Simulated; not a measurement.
# TiRu: LDA, GGA and meta-GGA on one cell, part 2 of 2

How much do pressure and electronic structure of TiRu hang on the functional? The cell is held and solved under LDA, PBEsol, r²SCAN. Some runs scale the volume too.

Several functionals; a database cell (COD). The steps go on from the part before.

## (6) PBEsol, LAPW, volume × 0.96

input.yaml

```yaml
crystal:
  lattice:
    - [3.0255489728, 0.0, 0.0]
    - [0.0, 3.0255489728, 0.0]
    - [0.0, 0.0, 3.0255489728]
  atoms:
    - { symbol: Ti, position: [0.5, 0.5, 0.5] }
    - { symbol: Ru, position: [0.0, 0.0, 0.0] }
kpoints:
  mp_grid: { grid: [12, 12, 12] }
scf:
  occupations: { method: fermi_dirac, width: 0.05 }
hamiltonian:
  xc: pbesol
  pseudopotentials: { kind: all_electron, lapw: { basis_error: 0.0005 } }
output:
  forces: true
  stress: true
  eigenvalues: true
```

Started as:

```console
$ dft run input.yaml --threads 1 --pin off --max-ram 2048MiB --backend cpu --events-out ev --progress --plain --runs-dir out
```

The log of the run (excerpt; [...] marks lines left out):

```text
LAPW: plane waves up to 8.851 Å⁻¹, error target 5.0e-4 eV per atom; small_component_spin mean_spin; Ti in spheres of 1.289 Å, 12 of its electrons in bands, Dirac shells []; Ru in spheres of 1.331 Å, 32 of its electrons in bands, Dirac shells []
[...]
Pseudopotentials: kind: all_electron
Pseudopotential: Ti, LAPW, valence charge 12, Koelling and Harmon's equation, gaussian nucleus
Pseudopotential: Ru, LAPW, valence charge 32, Koelling and Harmon's equation, gaussian nucleus
Functional definition: PBEsol
[...]
Crystal: 2 atoms, lattice volume = 27.696 Å³
Basis set: ecut = 298.4651768872049 eV, 341 PW (Γ), exchange–correlation at level 2
Bands: 27, of which v1, the nominal top of the filled ones, is band 22 counted from 1 (21 counted from 0)
Symmetry: 48 space group operations
Space group: Pm-3m (ITA 221), of the structure as read, at distance tolerance 3.0e-5 Å
k-points: 84 of 1728
[...]
SCF iter   1: F=—  HF=-146443.408552 eV  |F-HF|=—  |Δ(HF+E_count)|=         —  Δρ=7.04e-2  dr2=1.61e0  ethr=3.66e-3  ⟨swp⟩=2.0  Hψ=14879  notcnv=0
[...]
the basis was enlarged: its passes take 1.2 MiB over the memory plan, 1 of 1 planned eigensolver slots
[...]
SCF iter  11: F=-146442.097448 eV  HF=-146442.097448 eV  |F-HF|=3.23e-9  |Δ(HF+E_count)|=   2.68e-9  Δρ=3.63e-6  dr2=3.08e-9  ethr=1.74e-10  ⟨swp⟩=2.0  Hψ=6813  notcnv=0
[...]
SCF converged after 11 iterations
Free energy (F): -146442.097448 eV
[...]
E sigma→0 (E₀):  -146442.095170 eV
Entropy (-TS):   -0.004556 eV (-2.278 meV/atom)
Fermi energy:    21.503834 eV
[...]
--- Forces (eV/Å), atoms counted from 1 ---
  atom   1  Ti     0.00000000     0.00000000     0.00000000
  atom   2  Ru    -0.00000000     0.00000000    -0.00000000
[...]
--- Stress (GPa, compression-positive) ---
        4.931319       0.000000       0.000000
        0.000000       4.931319       0.000000
        0.000000       0.000000       4.931319
  P = ⅓ Tr σ = 4.9313 GPa (49.313 kbar)
--- Band table (eV; the first three rows and the last of 84) ---
[...]
```

Run time: 32 s. Hardware: 1 thread of Arm Neoverse V1, shared host; peak memory 0.47 GiB.

Result: pressure 4.93 GPa; no gap.

## (7) PBEsol, PAW, volume × 0.96

Changes to input.yaml since step 6:

```diff
@@ -14,3 +14,3 @@
   xc: pbesol
-  pseudopotentials: { kind: all_electron, lapw: { basis_error: 0.0005 } }
+  pseudopotentials: { kind: paw }
 output:
@@ -19 +19,2 @@
   eigenvalues: true
+  efg: { contact_densities: true }
```

Started as:

```console
$ dft run input.yaml --threads 1 --pin off --max-ram 2048MiB --backend cpu --events-out ev --progress --plain --runs-dir out
```

The log of the run (excerpt; [...] marks lines left out):

```text
Ru: output.efg is read without spin–orbit coupling, which moves field gradients at and beside such atoms by some per cent and up to a factor of two; PAW files take it under magnetization.noncollinear and magnetization.spin_orbit
[...]
[... 4 set-up lines as earlier in the session ...]
[...]
Crystal: 2 atoms, lattice volume = 27.696 Å³
Basis set: ecut = 420 eV, 515 PW (Γ), exchange–correlation on 48×48×48 points (8 copies of the dense FFT grid, shifted against one another)
Bands: 18, of which v1, the nominal top of the filled ones, is band 14 counted from 1 (13 counted from 0)
[... 2 set-up lines as earlier in the session ...]
k-points: 84 of 1728
[...]
  atom   1  Ti     0.00000000     0.00000000     0.00000000
  atom   2  Ru    -0.00000000    -0.00000000    -0.00000000
[...]
--- Stress (GPa, compression-positive) ---
        4.964519       0.000000       0.000000
        0.000000       4.964519       0.000000
        0.000000       0.000000       4.964519
  P = ⅓ Tr σ = 4.9645 GPa (49.645 kbar)
--- PAW observables at the nuclei: V_zz in 10²¹ V/m², potentials from the cell's mean, atoms counted from 1 ---
  atom   1  Ti V_zz =    +0.000000   η = 0.0000   by run symmetry: forbidden
            electrostatic potential = -2538.792272 V   contact ρ = 56647.068259 e/Å³
  atom   2  Ru V_zz =    -0.000000   η = 0.0000   by run symmetry: forbidden
            electrostatic potential = -6801.409628 V   contact ρ = 718385.758760 e/Å³
--- Band table (eV; the first three rows and the last of 84) ---
  k-point 0: bands = ["-52.5455", "-36.6925", "-22.5184", "-22.5184", "-22.5184", "-12.9235", "-12.9235", "-12.9235", "12.7206", "14.8518", "14.8518", "18.5395", "18.5395", "18.5395", "21.6963", "21.6963", "23.5579", "23.5579"]
[...]
```

Run time: 5.2 s. Hardware: 1 thread of Arm Neoverse V1, shared host; peak memory 0.39 GiB.

Read from it: pressure 4.96 GPa; no gap.

## (8) r²SCAN, LAPW

input.yaml

```yaml
crystal:
  lattice:
    - [3.067, 0.0, 0.0]
    - [0.0, 3.067, 0.0]
    - [0.0, 0.0, 3.067]
  atoms:
    - { symbol: Ti, position: [0.5, 0.5, 0.5] }
    - { symbol: Ru, position: [0.0, 0.0, 0.0] }
kpoints:
  mp_grid: { grid: [12, 12, 12] }
  band_path:
    path:
      - [0.0, 0.0, 0.0]
      - [0.0, 0.5, 0.0]
      - [0.5, 0.5, 0.0]
      - [0.0, 0.0, 0.0]
      - [0.5, 0.5, 0.5]
      - [0.0, 0.5, 0.0]
      - [0.5, 0.5, 0.5]
      - [0.5, 0.5, 0.0]
    npoints: 5
scf:
  occupations: { method: fermi_dirac, width: 0.05 }
hamiltonian:
  xc: r2scan
  pseudopotentials: { kind: all_electron, lapw: { basis_error: 0.0005 } }
output:
  forces: true
  stress: true
  eigenvalues: true
```

Started as:

```console
$ dft run input.yaml --threads 1 --pin off --max-ram 2048MiB --backend cpu --events-out ev --progress --plain --runs-dir out
```

The log of the run (excerpt; [...] marks lines left out):

```text
LAPW: plane waves up to 8.732 Å⁻¹, error target 5.0e-4 eV per atom; small_component_spin mean_spin; Ti in spheres of 1.308 Å, 12 of its electrons in bands, Dirac shells []; Ru in spheres of 1.348 Å, 32 of its electrons in bands, Dirac shells []
[...]
[... 3 set-up lines as earlier in the session ...]
Functional definition: r2SCAN
[...]
Crystal: 2 atoms, lattice volume = 28.850 Å³
Basis set: ecut = 290.47702816735176 eV, 341 PW (Γ), exchange–correlation at level 3
Bands: 27, of which v1, the nominal top of the filled ones, is band 22 counted from 1 (21 counted from 0)
[... 2 set-up lines as earlier in the session ...]
k-points: 84 of 1728
[...]
the basis was enlarged: its passes take 4.6 MiB over the memory plan, 1 of 1 planned eigensolver slots
[...]
SCF iter  11: F=-146553.278807 eV  HF=-146553.278807 eV  |F-HF|=2.33e-10  |Δ(HF+E_count)|=   4.01e-8  Δρ=1.46e-6  dr2=6.63e-10  dr2_τ=6.51e-10  ethr=4.40e-10  ⟨swp⟩=2.0  Hψ=6812  notcnv=0
[...]
NSCF: frozen V_eff on 36 k-points
SCF converged after 11 iterations
Free energy (F): -146553.278807 eV
[...]
E sigma→0 (E₀):  -146553.277282 eV
Entropy (-TS):   -0.003049 eV (-1.525 meV/atom)
Fermi energy:    20.573340 eV
[...]
--- Forces (eV/Å), atoms counted from 1 ---
  atom   1  Ti    -0.00000000     0.00000000     0.00000000
  atom   2  Ru    -0.00000000     0.00000000     0.00000000
[...]
--- Stress (GPa, compression-positive) ---
       -0.128436       0.000000       0.000000
        0.000000      -0.128436       0.000000
        0.000000       0.000000      -0.128436
  P = ⅓ Tr σ = -0.1284 GPa (-1.284 kbar)
--- Band table (eV; the first three rows and the last of 84) ---
[...]
```

It took 40 s on 1 thread of Arm Neoverse V1, shared host; peak memory 0.56 GiB.

This run gives: pressure -0.13 GPa; no gap.

## (9) r²SCAN, PAW

Changes to input.yaml since step 8:

```diff
@@ -25,3 +25,3 @@
   xc: r2scan
-  pseudopotentials: { kind: all_electron, lapw: { basis_error: 0.0005 } }
+  pseudopotentials: { kind: paw }
 output:
@@ -30 +30,2 @@
   eigenvalues: true
+  efg: { contact_densities: true }
```

Started as:

```console
$ dft run input.yaml --threads 1 --pin off --max-ram 2048MiB --backend cpu --events-out ev --progress --plain --runs-dir out
```

The log of the run (excerpt; [...] marks lines left out):

```text
Ru: output.efg is read without spin–orbit coupling, which moves field gradients at and beside such atoms by some per cent and up to a factor of two; PAW files take it under magnetization.noncollinear and magnetization.spin_orbit
[...]
[... 1 set-up line as earlier in the session ...]
Pseudopotential: Ti, paw, valence charge 12, recommended cutoff 500 eV (meta_gga)
Pseudopotential: Ru, paw, valence charge 16, recommended cutoff 500 eV (meta_gga)
[... 1 set-up line as earlier in the session ...]
[...]
Crystal: 2 atoms, lattice volume = 28.850 Å³
Basis set: ecut = 500 eV, 739 PW (Γ), exchange–correlation on 96×96×96 points (64 copies of the dense FFT grid, shifted against one another)
Bands: 18, of which v1, the nominal top of the filled ones, is band 14 counted from 1 (13 counted from 0)
[... 2 set-up lines as earlier in the session ...]
k-points: 84 of 1728
[...]
  atom   1  Ti     0.00000000    -0.00000000    -0.00000000
  atom   2  Ru    -0.00000000     0.00000000    -0.00000000
[...]
--- Stress (GPa, compression-positive) ---
       -0.118923       0.000000       0.000000
        0.000000      -0.118923       0.000000
        0.000000       0.000000      -0.118923
  P = ⅓ Tr σ = -0.1189 GPa (-1.189 kbar)
--- PAW observables at the nuclei: V_zz in 10²¹ V/m², potentials from the cell's mean, atoms counted from 1 ---
  atom   1  Ti V_zz =    -0.000000   η = 0.0000   by run symmetry: forbidden
            electrostatic potential = -2536.983183 V   contact ρ = 56729.864962 e/Å³
  atom   2  Ru V_zz =    +0.000000   η = 0.0000   by run symmetry: forbidden
            electrostatic potential = -6800.194220 V   contact ρ = 719000.678621 e/Å³
--- Band table (eV; the first three rows and the last of 84) ---
  k-point 0: bands = ["-55.5914", "-40.3330", "-24.7552", "-24.7552", "-24.7552", "-15.3914", "-15.3914", "-15.3914", "11.6165", "14.1258", "14.1258", "17.6561", "17.6561", "17.6561", "20.9669", "20.9669", "22.6079", "22.6079"]
[...]
```

Run time: 10 s. Hardware: 1 thread of Arm Neoverse V1, shared host; peak memory 0.43 GiB.

Read from it: pressure -0.12 GPa; no gap.

## (10) Comparison

```
                        run  pressure (GPa)  SCF cycles, by the record's count
                  LDA, LAPW          -10.12                                 10
                   LDA, PAW          -10.17                                  6
               PBEsol, LAPW           -4.62                                 11
                PBEsol, PAW           -4.58                                  6
PBEsol, LAPW, volume × 0.96            4.93                                 11
 PBEsol, PAW, volume × 0.96            4.96                                  6
               r²SCAN, LAPW           -0.13                                 11
                r²SCAN, PAW           -0.12                                  7
```

## (11) Outcome

This closing draws on all 2 parts.

| quantity | value |
| --- | --- |
| pressure, LDA (LAPW) | -10.12 GPa |
| pressure, PBEsol (LAPW) | -4.62 GPa |
| pressure, r²SCAN (LAPW) | -0.13 GPa |
| pressure, PBEsol, LAPW, volume × 0.96 | 4.93 GPa |

**Reading.** LAPW pressures run LDA (-10.1 GPa) < PBEsol (-4.6 GPa) < r²SCAN (-0.1 GPa); a lower pressure means a smaller equilibrium volume. A straight line through the two PBEsol volumes puts zero pressure near 14.15 Å³/atom. Over the pairs set side by side here (LDA, PBEsol, PBEsol, r²SCAN), PAW stays within 0.05 GPa of LAPW.
